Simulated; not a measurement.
EuBPd3:

```
Eu Pd B
1.0
     4.19600    0.00000    0.00000
     0.00000    4.19600    0.00000
     0.00000    0.00000    4.19600
Eu Pd B
1 3 1
Direct
  0.00000 0.00000 0.00000
  0.50000 0.50000 0.00000
  0.50000 0.00000 0.50000
  0.00000 0.50000 0.50000
  0.50000 0.50000 0.50000
```

| Quantity | Value |
| --- | --- |
| Program | unnamed code |
| Task | single point |
| Functional | PBE |
| Potentials or basis | built-in PAW |
| Cutoff | 420 eV (not typed: the program's choice for these potentials) |
| k mesh | 6 × 6 × 6 |
| Occupations | fermi-dirac, width 0.05 eV |
| Spin | collinear spin, ferromagnetic start |
| Starting moments | [7.0, 0.0, 0.0, 0.0, 0.0] μB |

On this cell: pressure 19.0 GPa; largest force zero by symmetry; net moment 6.65 μB per cell; site moments Eu +6.58; Pd -0.02; B -0.01 μB; band gap on the k mesh none (metal or under the smearing width).

The same run follows on a disturbed copy (atoms moved at random, drawn with an rms of 0.05 Å):

```xyz
5
Lattice="4.1960 0.0000 0.0000 0.0000 4.1960 0.0000 0.0000 0.0000 4.1960" Properties=species:S:1:pos:R:3 pbc="T T T"
Eu   -0.0059    0.0498   -0.0155
Pd    2.1081    2.0724   -0.0240
Pd    2.0892    0.0013    2.0525
Pd   -0.0352    2.1345    2.0997
B     2.1228    2.1233    2.0800
```

Question: What changes?

Answer: The energy (extrapolated to zero smearing) moves by +8.4 meV/atom; pressure 19.3 GPa; largest force 0.832 eV/Å; net moment 6.65 μB per cell; site moments Eu +6.57; Pd -0.02; B -0.01 μB; band gap on the k mesh none (metal or under the smearing width).

Forces on the atoms (eV/Å):
```
Eu   0.074 -0.318 -0.045
Pd  -0.176  0.318  0.073
Pd  -0.070  0.261  0.150
Pd   0.824 -0.031 -0.115
B   -0.652 -0.231 -0.062
```

Stress tensor (GPa, compression positive):
```
19.60 -0.08  0.01
-0.08 19.17 -0.08
 0.01 -0.08 19.12
```

Caveats: spin-orbit coupling is left out, which moves the levels of the heavy elements; a cell with one magnetic atom can't hold antiferromagnetic order, which such compounds often take; without U or exact exchange the f levels are misplaced, which can close gaps and shift moments and volumes; so large a pressure means that the cell lies far from this level's equilibrium, or that cutoff or potentials fall short (some runs).

Of two timed runs behind this (PBE single point; inputs of 5 atoms), the shorter needed 6.9 s of wall time and the longer 63 s, on 2 threads of Arm Neoverse V2. Launch command: `dft run input.yaml --threads 2 --pin off --max-ram 5120MiB --backend cpu --events-out ev --progress --plain --runs-dir out`. The hosts were shared, so the times are rough. The program was a development build.
